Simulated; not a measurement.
**How much do the gradients of Al2O3 with Mn replacing Al depend on the method?**

Cell: a supercell of Al2O3 (corundum type, R-3c) built from a refined structure from the COD, with the ions relaxed around the defect (PBE).

Space group R3:H (No. 146); a = 9.5210, c = 12.9956 Å, γ = 120.00°.

| site | Wyckoff | site symmetry | x | y | z |
| --- | --- | --- | --- | --- | --- |
| Mn | 3a | 3. | 0.0000 | 0.0000 | 0.3483 |
| Al2 | 9b | 1 | 0.1654 | 0.8339 | 0.6863 |
| Al5 | 3a | 3. | 0.0000 | 0.9999 | 0.1436 |
| Al6 | 9b | 1 | 0.1656 | 0.8300 | 0.4828 |
| Al9 | 3a | 3. | 0.0000 | 0.0000 | 0.6483 |
| Al10 | 9b | 1 | 0.8319 | 0.1695 | 0.3150 |
| Al13 | 3a | 3. | 0.0000 | 0.0000 | 0.8519 |
| Al14 | 9b | 1 | 0.8341 | 0.1664 | 0.5200 |
| O17 | 9b | 1 | 0.8199 | 0.9869 | 0.5836 |
| O18 | 9b | 1 | 0.3194 | 0.4868 | 0.5842 |
| O19 | 9b | 1 | 0.1545 | 0.1517 | 0.2502 |
| O20 | 9b | 1 | 0.3194 | 0.9869 | 0.5836 |
| O29 | 9b | 1 | 0.1782 | 0.0113 | 0.4161 |
| O30 | 9b | 1 | 0.6802 | 0.5150 | 0.4175 |
| O31 | 9b | 1 | 0.8471 | 0.8464 | 0.7506 |
| O32 | 9b | 1 | 0.6812 | 0.0153 | 0.4178 |

One atom of each set is listed; the run and its k-mesh use a cell of 40 atoms with edges of 7.00, 7.00, 7.00 Å.

First run. Method: Kohn–Sham DFT, PBE, plane waves and PAW, scalar-relativistic, collinear spin, 420 eV cutoff, Γ-centred 3×3×3 k-points, Fermi–Dirac smearing 0.01 eV, cell charge +1. Start moments as typed (μB): 3 on each Mn, none on the rest.

| site | V_zz (10²¹ V/m²) | η | m (μB) |
| --- | --- | --- | --- |
| Mn | 0.17 | 0.03 | 2.39 |
| Al5 | 1.22 | 0.00 | 0.00 |
| Al6 | -0.56 | 0.85 | 0.00 |
| Al10 | 0.54 | 0.99 | 0.00 |
| Al13 | 0.45 | 0.01 | 0.00 |
| Al14 | 1.20 | 0.50 | 0.00 |
| O17 | -3.71 | 0.56 | 0.00 |
| O18 | -3.71 | 0.51 | 0.00 |
| O19 | -4.95 | 0.99 | 0.00 |
| O20 | -4.07 | 0.57 | 0.00 |
| O29 | 5.86 | 0.74 | 0.04 |
| O30 | -3.91 | 0.46 | 0.00 |
| O31 | -3.85 | 0.55 | 0.00 |
| O32 | -3.62 | 0.47 | 0.00 |

Second run. The same atoms and settings, except that the functional is r2SCAN and the cutoff is 500 eV.

Problem. Given the first result, estimate the second.

Solution. 

```json
{"site": "Mn", "V_zz": "0.28", "η": "0.02", "change of V_zz": "+0.11", "m (μB)": "2.50"}
{"site": "Al5", "V_zz": "1.21", "η": "0.00", "change of V_zz": "-0.01", "m (μB)": "0.00"}
{"site": "Al6", "V_zz": "-0.56", "η": "0.85", "change of V_zz": "0.00", "m (μB)": "0.00"}
{"site": "Al10", "V_zz": "0.55", "η": "0.99", "change of V_zz": "+0.01", "m (μB)": "0.00"}
{"site": "Al13", "V_zz": "0.45", "η": "0.01", "change of V_zz": "0.00", "m (μB)": "0.00"}
{"site": "Al14", "V_zz": "1.21", "η": "0.50", "change of V_zz": "+0.01", "m (μB)": "0.00"}
{"site": "O17", "V_zz": "-3.70", "η": "0.55", "change of V_zz": "+0.01", "m (μB)": "0.00"}
{"site": "O18", "V_zz": "-3.68", "η": "0.51", "change of V_zz": "+0.03", "m (μB)": "0.00"}
{"site": "O19", "V_zz": "5.09", "η": "0.98", "change of V_zz": "–", "m (μB)": "-0.01"}
{"site": "O20", "V_zz": "-4.05", "η": "0.57", "change of V_zz": "+0.02", "m (μB)": "0.00"}
{"site": "O29", "V_zz": "6.28", "η": "0.71", "change of V_zz": "+0.42", "m (μB)": "0.03"}
{"site": "O30", "V_zz": "-3.89", "η": "0.45", "change of V_zz": "+0.02", "m (μB)": "0.00"}
{"site": "O31", "V_zz": "-3.83", "η": "0.55", "change of V_zz": "+0.02", "m (μB)": "0.00"}
{"site": "O32", "V_zz": "-3.58", "η": "0.47", "change of V_zz": "+0.04", "m (μB)": "0.00"}
```

The largest change of V_zz along a kept axis is on O29, from 5.86 to 6.28. In per cent, |V_zz| changes by -1 to +1 on Al, -1 to +7 on O (all sites that start above 0.5, bar those whose gradient vanishes or changes sign or whose main axis turns by over 40°). On O19 the largest principal value lies along another axis in the second run, so the two V_zz can't be compared directly. The table leaves out 2 of the 16 sites, with |V_zz| up to 0.57; their tensors move by 0.01 at most along any direction. The statements above cover all sites.

The defect repeats with the cell of 40 atoms, so it feels its images: sites between two images don't show the values beside a lone defect, and zeros or small values of η there can come from the images' arrangement. Al and O carry a gradient in the pure host already, so the values there aren't the defect's effect alone. A uniform background compensates the cell's charge.
For the first run: The centre was started off its lattice site, so that it could distort. The cell keeps the host's lattice, where the PBE pressure is 11 GPa (in a charged cell this depends on the convention for the mean potential).
For the second run: The program didn't check the stability of this electronic state in full, so a lower one may lie near. With these PAW files V_zz is typically within 2 to 3 % of all-electron values, but misses above 10 % occur on Al.

Run times: of two timed runs behind this (inputs of 40 atoms), the shorter needed 2.3 min of wall time and the longer 3.2 min, on 4 threads of Arm Neoverse V2 or Intel Xeon Platinum 8375C (Ice Lake). Launch command: `dft run input.yaml --threads 4 --pin off --max-ram 8192MiB --backend cpu --events-out ev --progress --plain --runs-dir out`. The machines were shared, so the times are rough. The program was a development build.
